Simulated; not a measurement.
**EuZn₂Sb₂**

Level of theory: DFT, r²SCAN, scalar-relativistic, collinear spin; plane waves to 500 eV with PAW datasets, 8×8×4 k-mesh, Gaussian smearing of 0.05 eV; PAW files: the program's generated set soft_2.

```xyz
5
Lattice="4.5078 0.0000 0.0000 -2.2539 3.9038 0.0000 0.0000 0.0000 7.5003" Properties=species:S:1:pos:R:3 pbc="T T T"
Eu    0.0000    0.0000    0.0000
Sb    2.2539    1.3013    5.5029
Sb    0.0000    2.6026    1.9974
Zn    2.2539    1.3013    2.7209
Zn    0.0000    2.6026    4.7794
```

The chain of runs began from a structure of the Materials Project database, expanded in volume; all values here are this work's own. Such entries can be computed or ordered models and not known phases.

Magnetic state: ferromagnetic, site spin moments Eu 6.89 μB.

The run above is the reference. The same cell was run again with other input settings; several of them aren't fit for production, so the rows show the settings' effect and aren't properties of the material.

| keys changed | outcome | ΔE (meV/atom) | P (GPa) | gap on the mesh (eV) | cell moment (μB) | largest force component (eV/Å) | SCF iterations | rough core-seconds | new warnings |
| --- | --- | --- | --- | --- | --- | --- | --- | --- | --- |
| none (reference) | converged | 0.0 | 0.0 | metal | 6.97 | 0.001 | – | – | – |
| scf.mixing.preconditioner: "local_kerker"; hamiltonian.dispersion: "d3bj" | converged | – | -1.1 | metal | 6.97 | 0.003 | 16 | 90 | dispersion damping borrowed |
| scf.n_extra_bands: 2; scf.mixing.preconditioner: "ldos"; scf.mixing.algorithm: "anderson"; scf.mixing.beta: 0.7 | refused | – | – | – | – | – | 0 | 0.29 | – |
| scf.eigensolver.kind: "davidson"; basis.precision: "f64"; kpoints.mp_grid.grid: [8, 8, 4] → [4, 4, 2] | converged | 20.2 | 0.3 | metal | 6.89 | 0.030 | 23 | 40 | – |
| basis.ecutwfc: 500 → "500 eV" | converged | 0.0 | 0.0 | metal | 6.97 | 0.001 | 20 | 110 | – |

ΔE is the energy with the smearing extrapolated to zero. It is left out where the change alters the Hamiltonian or the spin treatment. The varied runs start from atomic densities (corrected by the program's trained start where that serves), with the default search for lower states unless a row changes it, while the reference went on from a saved state, so a magnet may end in another state whatever the setting.

- Message for «scf.n_extra_bands: 2; scf.mixing.preconditioner: "ldos"; scf.mixing.algorithm: "anderson"; scf.mixing.beta: 0.7»: inconsistent input (scf.n_extra_bands): n_bands = 38 cannot host the net starting moment |Σ_I m_I| = 7.0000 μB: with N_el = 71 the majority spin channel must hold (N_el + |M|)/2 = 39.0000 electrons at no more than one per band — at least 39 bands (38 bands cap the reachable moment at 2·n_bands − N_el = 5.0000 μB); …

Problem. What happens with these changes: basis.xc_grid: 3; kpoints.mp_grid.grid: [8, 8, 4] → [6, 6, 3]; hamiltonian.xc: "r2scan" → "pbesol"?

Solution. outcome converged, P (GPa) -1.9, gap on the mesh (eV) metal, cell moment (μB) 6.92, largest force component (eV/Å) 0.064, SCF iterations 15, rough core-seconds 30.

Problem. What happens with these changes: scf.n_extra_bands: 1; hamiltonian.hubbard: {"sites": [{"species": "Eu", "l": "f", "u_eff": 1.0}], "double_counting": "fll"}?

Solution. outcome refused, SCF iterations 0, rough core-seconds 0.4. Message: inconsistent input (scf.n_extra_bands): n_bands = 37 cannot host the net starting moment |Σ_I m_I| = 7.0000 μB: with N_el = 71 the majority spin channel must hold (N_el + |M|)/2 = 39.0000 electrons at no more than one per band — at least 39 bands (37 bands cap the reachable moment at 2·n_bands − N_el = 3.0000 μB); …

The pair part of a dispersion correction pulls inward (a three-body part mostly pushes out), and in metals and ionic crystals with large ions it often overbinds.

3 further runs (cut off, refused for memory, with changed atoms or starts, or in doubt) are left out.

Of the reference: Without a U the 4f levels of Eu lie too near the Fermi level, so their share of the states there, and what hangs on it, is overstated. No spin–orbit coupling, a notable omission for heavy elements. The run wasn't fully tested for a lower electronic state. Site moments are of spin, integrated over atomic spheres. No antiparallel order was tried.

Hardware used for the timed runs behind this: 4 threads of Arm Neoverse V2. The machines were shared with other jobs. The program was a development build.
